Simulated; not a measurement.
Level of theory: DFT PBE, scalar-relativistic, plane waves, PAW. All cells share a 420 eV cutoff and Γ-centred k meshes spaced at most about 0.3 Å⁻¹ (2π included). No spin polarisation.

These are static total energies at zero pressure.

Two relaxed structures of CdIn2O4:

A.

```xyz
14
Lattice="0.0000 4.6580 4.6580 4.6580 0.0000 4.6580 4.6580 4.6580 0.0000" Properties=species:S:1:pos:R:3 pbc="T T T"
Cd    6.9870    6.9870    6.9870
Cd    4.6580    4.6580    4.6580
In    1.1645    3.4935    3.4935
In    1.1645    1.1645    1.1645
In    3.4935    1.1645    3.4935
In    3.4935    3.4935    1.1645
O     3.3721    3.3721    3.3721
O     8.2729    5.7011    5.7011
O     5.7011    5.7011    8.2729
O     5.7011    8.2729    5.7011
O     5.9439    5.9439    3.3721
O     5.9439    3.3721    5.9439
O     8.2729    8.2729    8.2729
O     3.3721    5.9439    5.9439
```

B.

```xyz
7
Lattice="5.5950 0.0000 0.0000 0.0000 3.3294 0.0000 -1.3719 0.0000 5.4998" Properties=species:S:1:pos:R:3 pbc="T T T"
Cd    0.0000    1.6647    0.0000
In   -0.6860    0.0000    2.7499
In    2.1116    1.6647    2.7499
O     3.0762    0.0000    3.9165
O     0.1756    1.6647    3.9077
O     1.1469    0.0000    1.5832
O     4.0475    1.6647    1.5920
```

Question: Which would you expect to be lower, and how large is the difference?

Answer: A is lower, by 154 meV/atom. A has the spinel type, space group Fd-3m (No. 227), 14.4 Å³/atom and a gap of 0.92 eV on its mesh; B has space group P2/m (No. 10), 14.6 Å³/atom and a gap of 0.47 eV. Counting O atoms around Cd and In (those within 1.25 times the shortest such distance or 1.15 times the sum of covalent radii, 1.27 where that leaves under three; a plus sign parts nearer from farther groups), A has Cd 4, In 6 and B has Cd 2+4, In 6. In A, around Cd lie 4 O at 2.23 Å; In has 6 O at 2.21 Å; O is surrounded by 3 In at 2.21 Å and 1 Cd at 2.23 Å. In B, around Cd lie 2 O at 2.22 Å and 4 O at 2.57 Å; In on its first site is surrounded by 6 O at 2.17–2.20 Å; around O on its first site lie 3 In at 2.17–2.25 Å and 2 Cd at 2.57 Å; 2 more sites not described. Origin: A, reached from a cell as deposited in COD, among other starts; B, invented.

Kohn–Sham gaps at this level usually fall short of measured ones. Cells relaxed within their symmetry can be saddle points.
